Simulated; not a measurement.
**Co₂Ge: how the axes shrink under pressure**

Co₂Ge, P6_3/mmc, a = 3.947 Å, c = 4.932 Å. The structure is a Materials Project entry; whether it is the stable form wasn't checked. The program: PBEsol, PAW, 420 eV, Γ-centred 12×12×8 mesh on 6 atoms, Gaussian smearing 0.10 eV; no spin polarisation. Cell and atoms are relaxed at each pressure, and no other structure is tried, so the rows at high pressure may lie past a change of phase. y = 100 ln(c/c0) with c0 = 4.9315 Å, so nearly a change in per cent. The pressures are the targets, met within 0.06 GPa.

```tsv
P (GPa)	y	100 ln(a/a0)
-3.0	?	?
0.0	0.00	0.00
3.0	-0.51	-0.39
8.0	-1.28	-0.97
15.0	-2.25	-1.73
30.0	-3.99	-3.13
60.0	-6.68	-5.35
```

Fit y = c1 P + c2 P² to the other rows, give the linear compressibility along c, and predict the missing y.

Least squares on the rows shown. y = −0.1592 P + 0.0008019 P². The linear compressibility along c is −c1/100 = 1.59 per TPa, against 1.22 along a from the same fit to the last column (its missing entry is 0.40): the crystal is softer along c at low pressure. The runs next to zero pressure give 1.72 and 1.32, so a parabola over the whole range misstates the start. With a term in P³ added, the coefficient of P becomes -0.1720, 8 % more, which shows how far this figure hangs on the form. At P = -3.0 the fit asked for gives 0.48. The run gave 0.53, so the fit is 0.05 too low, within twice the rms miss on the fitted rows (0.05).

Spin polarisation was left out, and a magnetic state may lie lower.

Run times: 7 of the runs behind this (inputs of 6 atoms) took 2.5 to 2.8 min of wall time each (median 2.6 min), on one thread of Arm Neoverse N1. Among them: PBEsol cell relaxation, 2.8 min. Launch command: `dft run input.yaml --threads 1 --pin off --max-ram 2560MiB --backend cpu --events-out ev --progress --plain --runs-dir out`. The hosts were shared, and the program was a development build.
